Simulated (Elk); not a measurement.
Sn: equation of state with LDA

The system is Sn.

```xyz
2
Lattice="-2.9401 2.9401 1.5993 2.9401 -2.9401 1.5993 2.9401 2.9401 -1.5993" Properties=species:S:1:pos:R:3 pbc="T T T"
Sn    0.0000    0.0000    0.0000
Sn    0.0000    2.9401    0.7997
```

```
Program             : Elk 11.2.3 (patched build)
Task                : equation of state
Functional          : LDA
Potentials or basis : APW+lo converged
rgkmax              : 10
k mesh              : 9 × 9 × 9
Occupations         : fermi-dirac, width 0.05 eV
Spin                : no spin polarisation
Muffin-tin radii    : Sn 2.6 bohr
gmaxvr              : 20
lmaxapw             : 10
lmaxo               : 10
nrmtscf             : 1.5
nxlo                : 2
lorbcnd             : yes
nempty              : 8
epspot              : 1e-06
epsengy             : 1e-05
maxscl              : 120
tforce              : yes
```

* Equilibrium volume: 26.19 Å³/atom
* Bulk modulus at fixed shape and positions: 59 GPa
* Pressure derivative of the bulk modulus: 4.6

Energy against volume, from the lowest point:
```csv
volume (Å³/atom),energy (meV/atom)
25.991,0.00
26.544,0.58
27.097,5.17
27.650,13.33
28.203,24.67
28.756,38.85
29.309,55.48
```

All runs of the series together: 17 min on 2 threads of Arm Neoverse V1, with other jobs on the host.

Caveat: the cell was scaled at fixed shape and fractional positions, which overstates the stiffness of a crystal with free parameters, most of all of layers and chains.
